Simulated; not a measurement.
This TiCo3 structure is the end of a relaxation. The cell was found from a structure generator's guess, not taken from experiment.

All numbers below come from DFT PBE, scalar-relativistic, plane waves, PAW. Cutoff 420 eV, Γ-centred mesh, Gaussian smearing, collinear spin.

```
Ti Co
1.0
     3.01969    0.00000    0.00000
     0.00000    3.01969    0.00000
     0.00000    0.00000    5.30828
Ti Co
1 3
Direct
  0.00000 0.00000 0.50000
  0.50000 0.50000 0.76411
  0.50000 0.50000 0.23589
  0.00000 0.00000 0.00000
```

Energies over the elements count from the elements' standard structures at the same level, with no fitted energy shifts.

Task: Find its symmetry and describe it.

Result: P4/mmm (No. 123). Conventional cell: a = 3.020 Å, c = 5.308 Å. Ti has 10 Co at 2.55–2.65 Å and 4 Ti at 3.02 Å; around Co on a site of symmetry 4mm lie 5 Co at 2.48–2.50 Å, 4 Ti at 2.55 Å, 1 Co at 2.80 Å and 4 Co at 3.02 Å; Co on a site of symmetry 4/mmm has 8 Co at 2.48 Å, 2 Ti at 2.65 Å and 4 Co at 3.02 Å.

Task: What is its formation energy per atom?

Result: −0.13 eV/atom.

Task: Is it a metal?

Result: Yes, bands cross the Fermi level on the 16×16×10 mesh.

Task: Which magnetic moments does it keep?

Result: 0.88 μB per atom net, the space between the atoms included; by site: Ti -0.3; Co 1.2 (×2), 1.7 μB.

The last run used collinear spin, a 16×16×10 mesh (in the run's order of axes) for its 4-atom cell and Gaussian smearing of 0.10 eV. Another magnetic order may lie lower. Symmetry constrained the relaxation, so the result can be a saddle point. Another cell of TiCo3 relaxed alike, in Pm-3m (a cell as deposited in COD), lies 126 meV/atom lower, so this cell isn't the stable form at this level.

Wall-clock times with 4 atoms in the input, where recorded: PBE single point, 11 s; PBE cell relaxation (3 runs), 94 s to 4.5 min each. They ran on one thread of Intel Xeon Platinum 8488C (Sapphire Rapids). Launch command: `dft run input.yaml --threads 1 --pin off --max-ram 2560MiB --backend cpu --events-out ev --progress --plain --runs-dir out`. This isn't a like-for-like benchmark. The hosts were shared with other jobs. The program was a development build.
